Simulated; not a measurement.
What a change of settings does to a run on Te₂Rh

The cell is the one relaxed in the Materials Project (mp-228), not relaxed further here; entries there can be hypothetical.

First run: DFT, r2SCAN, all-electron PAW with datasets made for the crystal, scalar-relativistic.

Command: `dft run input.yaml --threads 1 --pin off --max-ram 4096MiB --backend cpu --events-out ev --progress --plain --runs-dir out` The run took about 50 s on 1 thread of a shared machine.

```yaml
crystal:
  lattice:
    - [3.9376398383, 0.0, 0.0]
    - [-1.9688199192, 3.4100961309, 0.0]
    - [0.0, 0.0, 5.51256455]
  atoms:
    - { symbol: Te, position: [0.3333333333, 0.6666666667, 0.24867616] }
    - { symbol: Te, position: [0.6666666667, 0.3333333333, 0.75132384] }
    - { symbol: Rh, position: [0.0, 0.0, 0.0] }
kpoints:
  mp_grid: { grid: [11, 11, 7] }
  band_path:
    path:
      - [0.0, 0.0, 0.0]
      - [0.5, 0.0, 0.0]
      - [0.3333333333, 0.3333333333, 0.0]
      - [0.0, 0.0, 0.0]
      - [0.0, 0.0, 0.5]
      - [0.5, 0.0, 0.5]
      - [0.3333333333, 0.3333333333, 0.5]
      - [0.0, 0.0, 0.5]
      - [0.5, 0.0, 0.5]
    npoints: 8
scf:
  occupations: { method: fermi_dirac, width: 0.05 }
hamiltonian:
  xc: r2scan
  pseudopotentials: { kind: all_electron, datasets: crystal }
output:
  forces: true
  stress: true
  eigenvalues: true
  efg: { contact_densities: true }
```

Result: converged; pressure 0.02 GPa; largest force 0.009 eV/Å; 13 SCF iterations.

Spin polarisation is left out, and whether a magnetic state lies lower isn't shown here.

No spin–orbit coupling, which matters for the heavy atoms here.

The input is then changed:

```diff
@@ -23,8 +23,9 @@
     npoints: 8
 scf:
-  occupations: { method: fermi_dirac, width: 0.05 }
+  occupations: { method: methfessel_paxton, width: 0.001 }
 hamiltonian:
   xc: r2scan
   pseudopotentials: { kind: all_electron, datasets: crystal }
+  hubbard: { sites: [{ species: Rh, l: d, u_eff: 5.0 }], double_counting: fll }
 output:
   forces: true
```

(1) Predict the outcome of the changed run.

## Answers

(1) It was refused before any iteration. The program says:
```
Error: 2 input errors — fix all and re-run
  2. hamiltonian.pseudopotentials.datasets: crystal with hamiltonian.hubbard without hamiltonian.hubbard.projectors: augmentation-sphere — beside datasets made for the crystal a Hubbard term projects on shells inside the augmentation spheres: set hamiltonian.hubbard.projectors: augmentation-sphere, with a U that was fitted under it, at the same cutoff radius
```
